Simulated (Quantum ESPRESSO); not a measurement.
## VO2 in Quantum ESPRESSO: the effect of functional

The system is VO2.

```
CELL_PARAMETERS angstrom
2.51207 -1.53360 0.00000
2.51207 1.53360 0.00000
-1.55291 0.00000 4.80323
ATOMIC_POSITIONS crystal
V 0.00000 0.00000 0.00000
O 0.26167 0.26167 0.79892
O 0.73833 0.73833 0.20108
```

The cell comes from a database or a generator and needn't be the stable form of this composition.

Alike in all runs:

* Program: Quantum ESPRESSO 7.5
* Task: phonons
* Cutoff: 612 eV
* Density cutoff: 4898 eV
* k mesh: 4 × 4 × 2, shifted
* Occupations: fermi-dirac, width 0.05 eV
* Spin: collinear spin, ferromagnetic start
* Starting moments: [2.0, 0.0, 0.0] μB

```csv
functional,potentials or basis,pressure (GPa),largest force (eV/Å)
LDA,GBRV 1.5 LDA,?,?
PBEsol,GBRV 1.5 PBEsol,-12.9,0.87
WC,GBRV 1.5 PBE,-12.0,0.82
BLYP,GBRV 1.5 PBE,-2.0,0.35
AM05,GBRV 1.5 PBE,-12.2,0.85
```

Problem. What does the run with functional LDA give?

Solution. Pressure -17.9 GPa; largest force 1.15 eV/Å.

Caveats: all runs use coarse meshes; the atoms weren't relaxed first, which shifts the frequencies; the mesh is thin for the phonons of a metal; some modes are imaginary (some runs); the cell is more than 3 GPa from zero pressure, which shifts response properties (some runs); the potentials were made for another functional, which shifts forces and pressure (some runs); the acoustic modes lie far from zero, so the frequencies are unreliable (some runs).

Wall time of the runs: LDA phonon run, 6.4 min; WC phonon run, 7.1 min; PBEsol phonon run, 7.3 min; BLYP phonon run, 7.5 min; AM05 phonon run, 8.8 min. They ran on one thread of Intel Xeon Platinum 8259CL (Skylake/Cascade Lake). Each time covers all that its run computed. The hosts were shared, so the times are rough.
